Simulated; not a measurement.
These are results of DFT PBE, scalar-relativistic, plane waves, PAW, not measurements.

Settings: cutoff 420 eV, Γ-centred mesh 12×12×12 on the computed 2-atom cell, Gaussian smearing of 0.10 eV; no spin polarisation.

Structure with the computed forces (eV/Å) in the last three columns:

```xyz
2
Lattice="-0.0160 2.8012 2.7867 2.8598 -0.0386 2.8093 2.8282 2.7922 -0.0069" Properties=species:S:1:pos:R:3:forces:R:3 pbc="T T T" pressure_GPa=29.16
In   -0.0322    0.0198   -0.0454    0.3570   -0.2800    0.7050
Te    2.8682    2.7576    2.8399   -0.3570    0.2800   -0.7050
```

Stress tensor (GPa, compression positive):

```
26.43  0.23 -0.29
 0.23 29.13  0.22
-0.29  0.22 31.92
```

Time and hardware: the PBE single point behind this (2 atoms in its input) took 50 s (wall time) on one thread (processor not recorded). The program was a development build.
